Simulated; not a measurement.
**Ti3Al5: random displacements**

All numbers below come from DFT PBEsol, scalar-relativistic, plane waves, PAW. The runs took a 420 eV cutoff, a Γ-centred 10×10×6 mesh and Gaussian smearing (0.15 eV). No spin polarisation. Energies are free energies at this smearing, counted from the undisturbed cell; pressure is positive in compression.

Reference structure (relaxed at this level; it needn't be the usual structure):

```
Ti Al
1.0
     3.88544    0.00000    0.00000
     0.00000    4.00179    0.00000
     0.00000    0.00000    8.05244
Ti Al
3 5
Direct
  0.00000 0.50000 0.26461
  0.00000 0.50000 0.73539
  0.50000 0.50000 0.00000
  0.00000 0.00000 0.00000
  0.00000 0.00000 0.50000
  0.50000 0.50000 0.50000
  0.50000 0.00000 0.24170
  0.50000 0.00000 0.75830
```

The atoms are displaced (Å, in the unstrained cell):

| atom | ux | uy | uz |
| --- | --- | --- | --- |
| Ti1 | 0.064 | 0.035 | -0.141 |
| Ti2 | -0.037 | -0.128 | 0.223 |
| Ti3 | -0.020 | -0.023 | -0.041 |
| Al4 | 0.052 | 0.050 | -0.113 |
| Al5 | -0.036 | -0.179 | 0.011 |
| Al6 | 0.016 | 0.031 | 0.022 |
| Al7 | -0.143 | -0.035 | -0.051 |
| Al8 | 0.104 | 0.249 | 0.090 |

The cell is not strained.

**Question.** What are the energy change, the stress and the forces?

**Answer.** ΔE = 171.5 meV/atom; stress (xx, yy, zz, yz, xz, xy; compression positive) (5.69, 4.91, 2.23, 0.17, 0.43, 2.12) GPa.
```csv
atom,Fx (eV/Å),Fy,Fz
Ti1,-1.27,-0.80,0.88
Ti2,1.19,2.56,-2.46
Ti3,0.34,0.91,1.15
Al4,-0.38,-0.87,1.23
Al5,0.28,1.26,0.15
Al6,-0.21,-0.72,-0.03
Al7,1.33,0.48,0.28
Al8,-1.27,-2.83,-1.19
```

Cost: 1 run of about 1.8 core-minutes, on Arm Neoverse V2 (shared hosts).